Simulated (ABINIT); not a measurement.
# RbAu (Pm-3m) in ABINIT: notebook

Aim: see how the results for RbAu move with the level of theory and the settings. Levels: PBEsol, LDA. Tasks: band structure.

All numbers are computed with ABINIT 10.8.3 (patched build); they aren't measurements. Logs are shortened: lines on timing, memory, paths and dates and some standing lists are left out, and cuts for length are marked. The log counts tension as positive stress, the text compression.

## (1) The crystal as given

The structure is cubic, space group Pm-3m (No. 221). The conventional cell has a = 4.098 Å, b = 4.098 Å, c = 4.098 Å, α = 90.00°, β = 90.00°, γ = 90.00°. Around Au (site symmetry m-3m) lie 8 Rb at 3.55 Å. Around Rb (site symmetry m-3m) lie 8 Au at 3.55 Å.

## (2) Band structure, PBEsol

The input, run.abi:

```
# Datasets: ground state, then fixed potential
ndtset 2

# Pseudopotentials
pp_dirpath "./"
pseudos "Au.upf, Rb.upf"

# Structure
acell 3*1.0
rprim
     7.7440976587     0.0000000000     0.0000000000
     0.0000000000     7.7440976587     0.0000000000
     0.0000000000     0.0000000000     7.7440976587
ntypat 2
znucl 79 37
natom 2
typat 1 2
xred
     0.0000000000     0.0000000000     0.0000000000
     0.5000000000     0.5000000000     0.5000000000

# Plane-wave basis
ecut 1034.032677 eV

# Exchange and correlation
ixc -116133

# Bands and occupations
occopt 3
tsmear 0.00183747

# SCF cycle
nstep 100

# Output
iomode 3
prtwf 0
prteig 0
prtebands 0
prtden1 1

# Dataset 1
kptopt1 1
ngkpt1 7 7 7
nshiftk1 1
shiftk1 0.0 0.0 0.0
nband1 18
tolvrs1 1.0e-10

# Dataset 2: bands along G-X-M-G-R-X
iscf2 -2
getden2 1
nband2 24
nbdbuf2 4
tolwfr2 1.0e-11
kptopt2 -5
ndivsm2 8
prteig2 1
kptbounds2
     0.0000000000     0.0000000000     0.0000000000
     0.0000000000     0.5000000000     0.0000000000
     0.5000000000     0.5000000000     0.0000000000
     0.0000000000     0.0000000000     0.0000000000
     0.5000000000     0.5000000000     0.5000000000
     0.0000000000     0.5000000000     0.0000000000
```

Potentials or basis: PseudoDojo NC SR PBEsol v0.4.1 standard.

On the command line:

```
$ mpirun --bind-to none -np 4 abinit run.abi > log 2>&1
```

run.abo:

```text
.Version 10.8.3 of ABINIT
 DATASET    1 : space group Pm -3 m (#221); Bravais cP (primitive cubic)
================================================================================
 Values of the parameters that define the memory need for DATASET  1.
     intxc =       0    ionmov =       0      iscf =       7    lmnmax =       7
     lnmax =       7     mgfft =      45  mpssoang =       4    mqgrid =    3001
     natom =       2  nloc_mem =       1    nspden =       1   nspinor =       1
    nsppol =       1      nsym =      48    n1xccc =    2501    ntypat =       2
    occopt =       3   xclevel =       2
       mpw =        5218          nfft =       91125          nkpt =          20
================================================================================
================================================================================

 DATASET    2 : space group Pm -3 m (#221); Bravais cP (primitive cubic)
================================================================================
 Values of the parameters that define the memory need for DATASET  2.
     intxc =       0    ionmov =       0      iscf =      -2    lmnmax =       7
     lnmax =       7     mgfft =      45  mpssoang =       4    mqgrid =    3001
     natom =       2  nloc_mem =       1    nspden =       1   nspinor =       1
    nsppol =       1      nsym =      48    n1xccc =    2501    ntypat =       2
    occopt =       3   xclevel =       2
       mpw =        5224          nfft =       91125          nkpt =          53
================================================================================
================================================================================

--------------------------------------------------------------------------------
------------- Echo of variables that govern the present computation ------------
--------------------------------------------------------------------------------
 -outvars: echo values of preprocessed input variables --------
            acell      1.0000000000E+00  1.0000000000E+00  1.0000000000E+00 Bohr
              amu      1.96966540E+02  8.54678000E+01
             ecut      3.80000000E+01 Hartree
           getden1          0
           getden2          1
             iscf1          7
             iscf2         -2
                       outvar_i_n : Printing only first  50 k-points.
              ixc     -116133
           jdtset        1    2
                       outvar_i_n : Printing only first  50 k-points.
           kptopt1          1
           kptopt2         -5
         kptrlatt        7    0    0      0    7    0      0    0    7
          kptrlen1     5.42086836E+01
          kptrlen2     3.00000000E+01
            natom           2
            nband1         18
            nband2         24
           nbdbuf1          0
           nbdbuf2          4
           ndtset           2
           ndivsm1          0
           ndivsm2          8
            ngfft          45      45      45
             nkpt1         20
             nkpt2         53
            nstep         100
             nsym          48
           ntypat           2
           occopt           3
        prtebands           0
           prteig1          0
           prteig2          1
            prtwf           0
            rprim      7.7440976587E+00  0.0000000000E+00  0.0000000000E+00
                       0.0000000000E+00  7.7440976587E+00  0.0000000000E+00
                       0.0000000000E+00  0.0000000000E+00  7.7440976587E+00
           shiftk1     0.00000000E+00  0.00000000E+00  0.00000000E+00
           shiftk2     5.00000000E-01  5.00000000E-01  5.00000000E-01
          spgroup         221
           tolvrs1     1.00000000E-10
           tolvrs2     0.00000000E+00
           tolwfr1     0.00000000E+00
           tolwfr2     1.00000000E-11
           tsmear      1.83747000E-03 Hartree
            typat      1  2
                       outvars : Printing only first  50 k-points.
           xangst      0.0000000000E+00  0.0000000000E+00  0.0000000000E+00
                       2.0489999986E+00  2.0489999986E+00  2.0489999986E+00
            xcart      0.0000000000E+00  0.0000000000E+00  0.0000000000E+00
[... 204 lines left out ...]
 Non-SCF case, kpt    2 (  0.00000  0.06250  0.00000), residuals and eigenvalues=
  2.16E-12  7.80E-12  2.93E-12  2.53E-12  6.94E-12  5.31E-12  4.33E-12  6.99E-12
  3.01E-12  1.86E-12  3.27E-12  3.93E-12  4.84E-12  6.10E-12  2.14E-12  4.95E-12
  2.90E-12  8.47E-12  2.62E-12  5.63E-12  8.73E-12  3.47E-11  4.14E-12  5.30E-04
 -3.7098E+00 -1.9207E+00 -1.9207E+00 -1.9207E+00 -8.6863E-01 -2.8069E-01
 -2.7997E-01 -2.7997E-01 -2.3393E-02  9.5108E-03  9.9685E-03  2.7982E-02
[... 396 lines left out ...]
  7.20E-12  4.18E-12  4.80E-12  9.69E-12  7.73E-12  4.02E-12  8.13E-12  5.46E-12
  2.54E-12  3.70E-12  9.04E-12  4.80E-12  1.24E-11  2.63E-11  1.10E-07  1.61E-04
 -3.7098E+00 -1.9207E+00 -1.9207E+00 -1.9207E+00 -8.6779E-01 -2.9629E-01
 -2.7924E-01 -2.7924E-01  1.3537E-02  1.7159E-02  2.4938E-02  2.5605E-02
  2.9080E-02  6.2941E-02  1.2970E-01  2.9195E-01  2.9662E-01  3.0181E-01
  4.3643E-01  4.7559E-01  4.8936E-01  4.9338E-01  5.3674E-01  5.7358E-01
 Non-SCF case, kpt   53 (  0.00000  0.50000  0.00000), residuals and eigenvalues=
  3.70E-12  3.47E-12  4.42E-12  2.05E-12  6.81E-12  3.05E-12  5.88E-12  6.89E-12
  2.53E-12  1.55E-12  5.20E-12  5.30E-12  8.79E-12  1.91E-12  3.68E-12  3.54E-12
  6.81E-12  9.17E-12  9.77E-12  4.01E-12  2.46E-10  6.81E-11  3.13E-05  2.86E-06
 -3.7098E+00 -1.9207E+00 -1.9207E+00 -1.9207E+00 -8.6782E-01 -2.9646E-01
 -2.7899E-01 -2.7899E-01  1.3197E-02  1.6811E-02  2.5733E-02  2.5733E-02
  2.9428E-02  6.2999E-02  1.2697E-01  2.9018E-01  3.0013E-01  3.0013E-01
  4.3973E-01  4.7519E-01  4.9023E-01  4.9191E-01  5.6359E-01  5.7217E-01

--- !ResultsGS
iteration_state: {dtset: 2, }
comment   : Summary of ground state results
lattice_vectors:
- [  7.7440977,   0.0000000,   0.0000000, ]
- [  0.0000000,   7.7440977,   0.0000000, ]
- [  0.0000000,   0.0000000,   7.7440977, ]
lattice_lengths: [   7.74410,    7.74410,    7.74410, ]
lattice_angles: [ 90.000,  90.000,  90.000, ] # degrees, (23, 13, 12)
lattice_volume:   4.6442166E+02
convergence: {deltae:  0.000E+00, res2:  0.000E+00, residm:  9.963E-12, diffor:  0.000E+00, }
etotal    :  -1.74473363E+02
entropy   :   0.00000000E+00
fermie    :   1.20494768E-01
cartesian_stress_tensor: null
pressure_GPa: null
xred      :
- [  0.0000E+00,   0.0000E+00,   0.0000E+00, Au]
- [  5.0000E-01,   5.0000E-01,   5.0000E-01, Rb]
cartesian_forces: null
force_length_stats: {min: null, max: null, mean: null, }
...

 Integrated electronic density in atomic spheres:
 ------------------------------------------------
 Atom  Sphere_radius  Integrated_density
    1        2.00000         15.68153648
    2        2.00000          6.05370307
================================================================================

 ----iterations are completed or convergence reached----

 Mean square residual over all n,k,spin=   46.810E-13; max=  99.625E-13
 reduced coordinates (array xred) for    2 atoms
       0.000000000000      0.000000000000      0.000000000000
       0.500000000000      0.500000000000      0.500000000000

 cartesian coordinates (angstrom) at end:
    1      0.00000000000000     0.00000000000000     0.00000000000000
    2      2.04899999860559     2.04899999860559     2.04899999860559
 length scales=  1.000000000000  1.000000000000  1.000000000000 bohr
              =  0.529177210544  0.529177210544  0.529177210544 angstroms
 Eigenvalues (hartree) for nkpt=  53  k points:
 kpt#   1, nband= 24, wtk=  1.00000, kpt=  0.0000  0.0000  0.0000 (reduced coord)
  -3.70983   -1.92066   -1.92066   -1.92066   -0.86866   -0.28001   -0.28001   -0.28001
  -0.02521    0.00937    0.00937    0.02808    0.02808    0.02808    0.29164    0.29164
   0.35264    0.35264    0.35264    0.44312    0.44718    0.44718    0.44718    0.60536
 kpt#   2, nband= 24, wtk=  1.00000, kpt=  0.0000  0.0625  0.0000 (reduced coord)
  -3.70983   -1.92066   -1.92066   -1.92066   -0.86863   -0.28069   -0.27997   -0.27997
  -0.02339    0.00951    0.00997    0.02798    0.02798    0.02813    0.28706    0.29159
   0.34822    0.34960    0.34960    0.44689    0.45056    0.45056    0.45410    0.58799
 kpt#   3, nband= 24, wtk=  1.00000, kpt=  0.0000  0.1250  0.0000 (reduced coord)
  -3.70983   -1.92066   -1.92066   -1.92066   -0.86854   -0.28261   -0.27986   -0.27986
  -0.01811    0.00992    0.01174    0.02772    0.02772    0.02827    0.27094    0.29145
   0.34181    0.34181    0.34609    0.44608    0.45972    0.45972    0.47760    0.56342
 kpt#   4, nband= 24, wtk=  1.00000, kpt=  0.0000  0.1875  0.0000 (reduced coord)
  -3.70983   -1.92067   -1.92066   -1.92066   -0.86840   -0.28540   -0.27970   -0.27970
  -0.00988    0.01053    0.01472    0.02732    0.02732    0.02849    0.24522    0.29124
   0.33181    0.33181    0.35404    0.44487    0.47296    0.47296    0.50197    0.54182
 kpt#   5, nband= 24, wtk=  1.00000, kpt=  0.0000  0.2500  0.0000 (reduced coord)
[... 181 lines left out ...]
   0.01624    0.01981    0.02052    0.02472    0.02692    0.06315    0.14847    0.27319
   0.30558    0.31192    0.40686    0.45944    0.48007    0.50943    0.51369    0.55159
 kpt#  51, nband= 24, wtk=  1.00000, kpt=  0.0909  0.5000  0.0909 (reduced coord)
  -3.70983   -1.92069   -1.92066   -1.92066   -0.86770   -0.29582   -0.27996   -0.27996
   0.01456    0.01819    0.02293    0.02524    0.02814    0.06289    0.13732    0.28698
   0.29716    0.30630    0.42527    0.47706    0.47951    0.50188    0.51716    0.55998
 kpt#  52, nband= 24, wtk=  1.00000, kpt=  0.0455  0.5000  0.0455 (reduced coord)
  -3.70983   -1.92069   -1.92066   -1.92066   -0.86779   -0.29629   -0.27924   -0.27924
   0.01354    0.01716    0.02494    0.02561    0.02908    0.06294    0.12970    0.29195
   0.29662    0.30181    0.43643    0.47559    0.48936    0.49338    0.53674    0.57358
 kpt#  53, nband= 24, wtk=  1.00000, kpt=  0.0000  0.5000  0.0000 (reduced coord)
  -3.70983   -1.92069   -1.92066   -1.92066   -0.86782   -0.29646   -0.27899   -0.27899
   0.01320    0.01681    0.02573    0.02573    0.02943    0.06300    0.12697    0.29018
   0.30013    0.30013    0.43973    0.47519    0.49023    0.49191    0.56359    0.57217

== END DATASET(S) ==============================================================
================================================================================

 -outvars: echo values of variables after computation  --------
            acell      1.0000000000E+00  1.0000000000E+00  1.0000000000E+00 Bohr
           etotal1    -1.7447336347E+02
            fcart1    -0.0000000000E+00 -0.0000000000E+00 -0.0000000000E+00
                      -0.0000000000E+00 -0.0000000000E+00 -0.0000000000E+00
            rprim      7.7440976587E+00  0.0000000000E+00  0.0000000000E+00
                       0.0000000000E+00  7.7440976587E+00  0.0000000000E+00
                       0.0000000000E+00  0.0000000000E+00  7.7440976587E+00
           strten1     2.7424846222E-05  2.7424846222E-05  2.7424846222E-05
                       0.0000000000E+00  0.0000000000E+00  0.0000000000E+00
           xangst      0.0000000000E+00  0.0000000000E+00  0.0000000000E+00
                       2.0489999986E+00  2.0489999986E+00  2.0489999986E+00
             xred      0.0000000000E+00  0.0000000000E+00  0.0000000000E+00
                       5.0000000000E-01  5.0000000000E-01  5.0000000000E-01
 Calculation completed.
```

It took 31 s on 4 MPI ranks of Intel Xeon 6975P-C (Granite Rapids), shared host; peak memory 0.4 GiB.

What came out:

```yaml
Free_energy: -4747.6621 eV
Pressure: -0.8 GPa
Band_gap_along_the_path: 0.16 eV, indirect (least direct gap 1.59 eV)
Valence_electrons_inside_the_program's_atomic_spheres: Au 15.68; Rb 6.05
```

Levels at the corners of the path, in eV from the valence-band top:
```tsv
point	band 12	band 13	band 14	band 15	band 16	band 17
Γ	-2.53	-2.53	-2.53	4.64	4.64	6.30
X	-2.59	-2.49	-1.58	0.16	4.60	4.87
M	-2.71	-2.28	-1.33	2.54	2.54	4.58
Γ	-2.53	-2.53	-2.53	4.64	4.64	6.30
R	-2.27	-2.27	0.00	1.59	1.59	1.59
X	-2.59	-2.49	-1.58	0.16	4.60	4.87
```

Caveat: spin-orbit coupling is left out, which moves the levels of the heavy elements.

## (3) Band structure, LDA

Changes to run.abi since step 2:

```diff
@@ -5,3 +5,3 @@
 pp_dirpath "./"
-pseudos "Au.upf, Rb.upf"
+pseudos "Au.LDA_PW-JTH.xml, Rb.LDA_PW-JTH.xml"
 
@@ -22,6 +22,7 @@
 # Plane-wave basis
-ecut 1034.032677 eV
+ecut 544.227725 eV
+pawecutdg 40.0
 
 # Exchange and correlation
-ixc -116133
+ixc 7
 
@@ -46,4 +47,4 @@
 shiftk1 0.0 0.0 0.0
-nband1 18
-tolvrs1 1.0e-10
+nband1 14
+tolvrs1 1.0e-9
 
@@ -52,3 +53,3 @@
 getden2 1
-nband2 24
+nband2 20
 nbdbuf2 4
```

Potentials or basis: JTH PAW LDA v2.0.

On the command line:

```
$ mpirun --bind-to none -np 4 abinit run.abi > log 2>&1
```

Run time: 12 s. Hardware: 4 MPI ranks of Intel Xeon 6975P-C (Granite Rapids), shared host; peak memory 0.4 GiB.

Results (log left out):

```yaml
Free_energy: -1600.5909 eV
Pressure: -2.2 GPa
Band_gap_along_the_path: 0.15 eV, indirect (least direct gap 1.65 eV)
Valence_electrons_inside_the_program's_atomic_spheres: Au 9.44; Rb 6.87
```

Levels at the corners of the path, in eV from the valence-band top:
```csv
point,band 8,band 9,band 10,band 11,band 12,band 13
Γ,-2.47,-2.47,-2.47,4.72,4.72,6.31
X,-2.53,-2.43,-1.55,0.15,4.69,4.95
M,-2.66,-2.22,-1.30,2.57,2.57,4.59
Γ,-2.47,-2.47,-2.47,4.72,4.72,6.31
R,-2.21,-2.21,0.00,1.65,1.65,1.65
X,-2.53,-2.43,-1.55,0.15,4.69,4.95
```

Caveat: spin-orbit coupling is left out, which moves the levels of the heavy elements.

## (4) For comparison

An earlier run on the cell as given: functional PBEsol; potentials or basis PseudoDojo NC SR PBEsol v0.4.1 standard; cutoff 1034 eV; k mesh 7 × 7 × 7; occupations fermi-dirac, width 0.05 eV; no spin polarisation.

- Pressure: -0.8 GPa
- Band gap on the k mesh: 1.05 eV, indirect (least direct gap 2.32 eV)
- Valence electrons inside the program's atomic spheres: Au 15.68; Rb 6.05

## (5) The runs side by side

```tsv
task	level	potentials or basis	cutoff (eV)	fine-grid cutoff	pressure (GPa)
band structure	PBEsol	PseudoDojo NC SR PBEsol v0.4.1 standard	1034	-	-0.8
band structure	LDA	JTH PAW LDA v2.0	544	1088.46 eV	-2.2
single point	PBEsol	PseudoDojo NC SR PBEsol v0.4.1 standard	1034	-	-0.8
```

Alike in all rows: no spin polarisation; cell as given; k mesh 7 × 7 × 7; smearing fermi-dirac 0.05 eV.

Caveats: spin-orbit coupling is left out, which moves the levels of the heavy elements; an odd mesh through Γ misses points on the zone boundary, where band edges often lie (some runs).

Total energies depend on the potentials used, so only differences within one code and one set of settings carry meaning.
